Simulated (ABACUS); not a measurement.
Crystal: Zr.

```
Zr
1.0
    -1.81000    1.81000    1.81000
     1.81000   -1.81000    1.81000
     1.81000    1.81000   -1.81000
Zr
1
Cartesian
  0.0000 0.0000 0.0000
```

This isn't the form of Zr at room conditions, which is hcp.

- Program: ABACUS 3.10.1
- Task: relaxation of cell and atoms
- Functional: PBEsol
- Potentials or basis: SG15 ONCV 1.2 PBE
- Cutoff: 898 eV
- Density cutoff: 3592 eV
- Basis: plane waves
- k mesh: 7 × 7 × 7
- Occupations: fermi-dirac, width 0.05 eV
- Spin: no spin polarisation

At the start: pressure -5.4 GPa; volume 23.72 Å³/atom.

Problem. How do energy, volume and symmetry change on relaxing?

Solution. Over 3 steps the energy falls by 32.2 meV/atom and the volume is 21.91 Å³/atom (-7.6 %); space group Im-3m (No. 229, to 0.05 Å).

The path:
```csv
step,energy change (eV),largest force (eV/Å),pressure (GPa),volume (Å³)
1,0.0000,0.0000,-5.43,23.72
2,-0.0221,0.0000,3.65,20.97
3,-0.0322,0.0000,-0.01,21.91
```

Final structure:
```xyz
1
Lattice="-1.7628 1.7628 1.7628 1.7628 -1.7628 1.7628 1.7628 1.7628 -1.7628" Properties=species:S:1:pos:R:3 pbc="T T T"
Zr    0.0000    0.0000    0.0000
```

Caveat: the potentials were made for another functional, which shifts forces and pressure.

The PBEsol cell relaxation behind this needed 4.8 s (wall time) on 4 MPI ranks of Intel Xeon Platinum 8375C (Ice Lake). The host was shared with other jobs, which can slow a run.
